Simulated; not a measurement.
# As: the effect of functional

As:

```
As
1.0
     2.70368    0.00000    0.00000
     0.00000    2.70368    0.00000
     0.00000    0.00000    2.70368
As
1
Cartesian
  1.3518 1.3518 1.3518
```

This isn't the form of As at room conditions, which is rhombohedral.

Alike in all runs:

| Quantity | Value |
| --- | --- |
| Program | unnamed code |
| Task | band structure |
| Potentials or basis | all-electron LAPW, scalar-relativistic |
| Cutoff | 237 eV (chosen from the basis error) |
| Basis error allowed | 0.001 eV/atom |
| k mesh | 10 × 10 × 10 |
| Occupations | fermi-dirac, width 0.05 eV |
| Spin | no spin polarisation |

```tsv
functional	pressure (GPa)
PBEsol	-1.5
LDA	-3.2
r2SCAN	?
```

Problem. What does the run with functional r2SCAN give?

Solution. Pressure -0.2 GPa.

Wall-clock times: LDA band structure, 4.2 s; PBEsol band structure, 4.9 s; r2SCAN band structure, 5.5 s. They ran on one thread of Intel Xeon Platinum 8375C (Ice Lake). This isn't a like-for-like benchmark. The hosts were shared, and the program was a development build.
